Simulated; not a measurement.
## Ti3C2 (P6_3/mmc) under several functionals

Plane-wave DFT with scalar-relativistic PAW potentials. The same structure was relaxed (cell and atoms, symmetry kept) in separate runs at each level. Whether it is the stable form of this composition wasn't checked. No spin polarisation.

Q: How do the levels LDA, PBE, PBE+D3(BJ), PBEsol, r2SCAN compare?

A:
```csv
level,cutoff (eV),k mesh,V (Å³/atom),a (Å),c (Å)
LDA,420,12×12×4,11.677,3.017,14.814
PBE+D3(BJ),420,12×12×4,11.891,3.035,14.904
PBEsol,420,12×12×4,12.010,3.042,14.985
r2SCAN,500,12×12×4,12.292,3.064,15.119
PBE,420,12×12×4,12.388,3.072,15.153
```

The usual order of volumes, LDA < PBEsol < PBE, holds here (11.677, 12.010, 12.388 Å³/atom). As a rule LDA overbinds; PBEsol, built on the gradient expansion of slowly varying densities, lies between LDA and PBE; PBE's stronger gradient term for exchange weakens bonds. Adding D3 to PBE changes the volume by -4.0 %; the term is attractive, so it pulls cells in. In metals the pairwise form ignores screening by the conduction electrons and often pulls in too far. r2SCAN lies 0.8 % under PBE in volume.

Timing: 5 timed runs behind this (inputs of 10 atoms) needed 34 s to 3.9 min of wall time each (median 76 s), on 2 threads of various AMD EPYC, Arm Neoverse and Intel Xeon processors. The hosts were shared with other jobs. The program was a development build.
